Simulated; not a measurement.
Set up this calculation, as the native input.

| Quantity | Value |
| --- | --- |
| Task | relaxation of cell and atoms |
| Functional | PBEsol |
| Potentials or basis | built-in PAW |
| Cutoff | 420 eV (not typed: the program's choice for these potentials) |
| k mesh | 7 × 7 × 7 |
| Occupations | fermi-dirac, width 0.05 eV |
| Spin | no spin polarisation |
| Target pressure | 5 GPa |
| Target pressure (GPa) | 5 |

BiSb:

```
Bi Sb
1.0
     2.22630    1.28535    3.97515
    -2.22630    1.28535    3.97515
     0.00000   -2.57070    3.97515
Bi Sb
1 1
Direct
  0.23197 0.23197 0.23197
  0.76803 0.76803 0.76803
```

The cell comes from a database or a generator and needn't be the stable form of this composition.

The input as run:

input.yaml

```yaml
crystal:
  lattice:
    - [2.226295638, 1.2853523859, 3.97514957]
    - [-2.226295638, 1.2853523859, 3.97514957]
    - [0.0, -2.5707047718, 3.97514957]
  atoms:
    - { symbol: Bi, position: [0.23196749, 0.23196749, 0.23196749] }
    - { symbol: Sb, position: [0.76803116, 0.76803116, 0.76803116] }
hamiltonian:
  xc: pbesol
  pseudopotentials: { kind: paw }
kpoints:
  mp_grid: { grid: [7, 7, 7] }
scf:
  occupations: { method: fermi_dirac, width: 0.05 }
output:
  forces: true
  stress: true
  eigenvalues: true
relax:
  f_tol: 0.01
  max_steps: 40
  cell: { stress_tol: 0.05, p_target: 5.0 }
```

Potentials or basis: built-in PAW.

The run is started by

```sh
$ dft run input.yaml --threads 2 --pin off --max-ram 5632MiB --backend cpu --events-out ev --progress --plain --runs-dir out
```

Results of the run:

```json
{
  "Relaxed volume": "29.41 Å³/atom",
  "Relaxed cell": "a = 4.391 Å, b = 4.391 Å, c = 4.391 Å, α = 59.21°, β = 59.21°, γ = 59.21°",
  "Space group after relaxing (to 0.05 Å)": "R3m (No. 160)",
  "Energy change on relaxing (the enthalpy is what falls)": "+24.8 meV/atom",
  "Ionic steps": "7",
  "Pressure after relaxing": "5.0 GPa",
  "Band gap on the k mesh": "0.27 eV, indirect (least direct gap 0.63 eV)"
}
```

Caveat: odd divisions of the mesh miss points on the zone boundary, where band edges often lie, so the gap on the mesh can be too wide; the plane-wave basis is chosen anew once the cell has moved, so the energies of steps on either side of that aren't comparable; spin-orbit coupling is left out, which as a rule narrows the gap of such compounds by several tenths of an eV; the PAW data sets come from PBE, with cores solved anew for the run's functional, which leaves a small shift of forces and pressure.

Wall time 27 s on 2 threads of Arm Neoverse V1, with other jobs on the host, peak memory 0.4 GiB.
